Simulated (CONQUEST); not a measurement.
**AlAs under changes of volume**

One of the cells (22.813 Å³/atom); the others are scaled copies at fixed shape and fractional positions:

```
CELL_PARAMETERS angstrom
4.00239 0.00000 0.00000
0.00000 6.57780 0.00000
0.00000 0.00000 6.93235
ATOMIC_POSITIONS crystal
As 0.00000 0.87532 0.33333
As 0.50000 0.87532 0.83333
As 0.00000 0.37532 0.66667
As 0.50000 0.37532 0.16667
Al 0.00000 0.50068 0.33333
Al 0.50000 0.50068 0.83333
Al 0.00000 0.00068 0.66667
Al 0.50000 0.00068 0.16667
```

Measurements of this composition are mostly on another form, of space group No. 216.

| Item | Value |
| --- | --- |
| Program | CONQUEST 1.3 |
| Functional | PBEsol |
| Potentials or basis | PseudoDojo NC PBEsol, DZP, grid of 40 × 64 × 72 points |
| k mesh | 7 × 4 × 4 |
| Occupations | fermi-dirac, width 0.05 eV |
| Spin | no spin polarisation |

```tsv
volume (Å³/atom)	energy over the lowest point (meV/atom)	pressure (GPa)	gap on the mesh (eV)	largest force (eV/Å)
21.445	28.02	6.1	1.61	0.044
21.901	13.73	4.0	1.63	0.035
22.357	4.73	2.4	1.65	0.029
22.813	?	?	?	?
23.270	0.00	-0.6	1.67	0.023
23.726	3.80	-2.0	1.62	0.016
24.182	10.98	-3.1	1.56	0.010
```

Problem. What does the run at 22.813 Å³/atom give?

Solution. Energy over the lowest point 0.26 meV/atom; pressure 0.8 GPa; gap on the mesh 1.66 eV; largest force 0.025 eV/Å.

Worked out: A Birch-Murnaghan fit of order 3 (a polynomial in V^(-2/3)) to the other rows has its minimum at 23.06 Å³/atom with B0 = V·E''(V) = 72 GPa and B' = 3.7 at fixed shape and positions, which overstates the stiffness. It gives 0.24 meV/atom at 22.813 Å³/atom, against the run's 0.26, and -dE/dV = 0.8 GPa, against 0.8. A parabola through the other rows of the gap, of slope -0.331 eV per unit of ln V there, gives 1.67 eV, against the run's 1.66.

Energies are extrapolated to zero smearing.

Caveats: an odd mesh through Γ misses points on the zone boundary, where band edges often lie; the basis of atomic orbitals isn't converged, which shifts pressures, moduli and gaps. Spin-orbit coupling on As is left out.

Time and hardware: 7 timed runs behind this (PBEsol equation of state) took 73 to 99 s of wall time each (median 83 s), on one thread of Intel Xeon 6975P-C (Granite Rapids). Launch command: `OMP_NUM_THREADS=1 Conquest`. The hosts were shared with other jobs, which can slow a run.
